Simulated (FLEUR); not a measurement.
YN:

```
CELL_PARAMETERS angstrom
0.00000 2.43850 2.43850
2.43850 0.00000 2.43850
2.43850 2.43850 0.00000
ATOMIC_POSITIONS crystal
Y 0.00000 0.00000 0.00000
N 0.50000 0.50000 0.50000
```

- Program: FLEUR MaX-R8.1 (later development tree)
- Task: single point
- Functional: PBEsol
- Potentials or basis: all-electron
- Basis: FLAPW
- Kmax: 4.42 1/bohr
- k mesh: 9 × 9 × 9
- Occupations: fermi-dirac, width 0.05 eV
- Spin: no spin polarisation
- Gmax: 13.7 1/bohr
- Muffin-tin radii: Y 2.51, N 1.63 bohr
- lmax: Y 10, N 8
- lnonsphr: Y 10, N 8
- Local orbitals a species: Y 5, N 3
- Max iterations: 60
- Mixing factor: 0.05
- Mixer: Anderson
- Mixer history: 15

On this cell: largest force zero by symmetry; band gap on the k mesh 0.16 eV, indirect (least direct gap 0.56 eV).

The same run follows on a disturbed copy (atoms moved at random, drawn with an rms of 0.05 Å):

```xyz
2
Lattice="0.0000 2.4385 2.4385 2.4385 0.0000 2.4385 2.4385 2.4385 0.0000" Properties=species:S:1:pos:R:3 pbc="T T T"
Y    -0.0001    0.0723   -0.0143
N     2.4711    2.4349    2.4272
```

Q: What does the disturbed cell give?

A: The energy moves by +2.4 meV/atom; largest force 0.148 eV/Å; band gap on the k mesh 0.26 eV, indirect (least direct gap 0.63 eV).

Forces in eV/Å, atoms in the order of the input:
```
Y    0.047 -0.140  0.004
N   -0.046  0.139 -0.004
```

Caveats: an odd mesh through Γ misses points on the zone boundary, where band edges often lie.

Of two timed runs behind this (PBEsol single point; inputs of 2 atoms), the shorter took 33 s of wall time and the longer 13 min, on one thread of AMD EPYC 9R45 (Zen 5). Launch command: `inpgen -f crystal.txt -profile fastHighL; fleur_MPI`. The hosts were shared with other jobs, which can slow a run.
